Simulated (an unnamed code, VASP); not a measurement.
One calculation of CuCl2, two programs

File INCAR:

```
ALGO = Normal
EDIFF = 1E-7
ENCUT = 520
GGA = PE
ISIF = 2
ISMEAR = -1
LASPH = True
LCHARG = False
LREAL = False
LWAVE = False
NBANDS = 20
NELM = 100
PREC = Accurate
SIGMA = 0.05
```

The input KPOINTS:

```
k-points
0
Gamma
  6 6 6
```

POSCAR

```
CuCl2
1.0
    4.4903071663      0.0000000000      0.0000000000
    0.0000000000      4.4903071663      0.0000000000
    0.0000000000      0.0000000000      4.2887331940
Cu Cl
1 2
Direct
    0.0000000000      0.0000000000      0.0000000000
    0.0000000000      0.5000000000      0.0000000000
    0.5000000000      0.0000000000      0.0000000000
```

The input input.yaml:

```yaml
crystal:
  lattice:
    - [4.4903071663, 0.0, 0.0]
    - [0.0, 4.4903071663, 0.0]
    - [0.0, 0.0, 4.288733194]
  atoms:
    - { symbol: Cu, position: [0.0, 0.0, 0.0] }
    - { symbol: Cl, position: [0.0, 0.5, 0.0] }
    - { symbol: Cl, position: [0.5, 0.0, 0.0] }
hamiltonian:
  xc: pbe
  pseudopotentials: { kind: paw }
kpoints:
  mp_grid: { grid: [6, 6, 6] }
scf:
  occupations: { method: fermi_dirac, width: 0.05 }
output:
  forces: true
  stress: true
  eigenvalues: true
```

Change from the starting cell: volume scaled by 0.98.

Alike in both runs: task single point; functional PBE; k mesh 6 × 6 × 6; occupations fermi-dirac, width 0.05 eV; no spin polarisation.

|  | VASP | unnamed code |
| --- | --- | --- |
| version | VASP 6.6.1 | unnamed code |
| potentials or method | VASP PAW PBE potentials, release 64 (Cu, Cl) | unnamed-code PAW |
| plane-wave cutoff (eV) | 520 | 420 |
| valence electrons in the cell | 25 | 33 |

|  | VASP | unnamed code | unnamed code less VASP |
| --- | --- | --- | --- |
| gap on the k mesh at the Fermi level (eV) | none | none | - |
| pressure (GPa) | 1.1 | 1.1 | -0.01 |
| largest component of the traceless stress (GPa) | 0.81 | 0.75 | -0.056 |

A gap of «none» marks a metal or a gap that the smearing closes. The two sets of potentials don't hold the same shells in valence.

Caveats: this functional lacks dispersion, which binds the layers, so the pressure and a relaxed spacing across them are unreliable; an odd number of electrons without spin polarisation forces a metal; a magnetic or distorted state may lie lower; the run has no spin polarisation; semilocal functionals often make such compounds metallic where correlation or magnetic order opens a gap, which also shifts bond lengths.

How long it took:

|  | VASP | unnamed code |
| --- | --- | --- |
| wall time | not given | 1.9 s |
| run on | 1 core | 2 threads |
| processor | Intel Xeon 6975P-C (Granite Rapids) | Arm Neoverse V2 |
| launch command | `mpirun -np 1 vasp_std > vasp.out` | `dft run input.yaml --threads 2 --pin off --max-ram 5120MiB --backend cpu --events-out ev --progress --plain --runs-dir out` |

Each time is that of a single run on a host shared with other jobs, which can slow it. A time includes anything else that the run computed. The unnamed code was a development build.
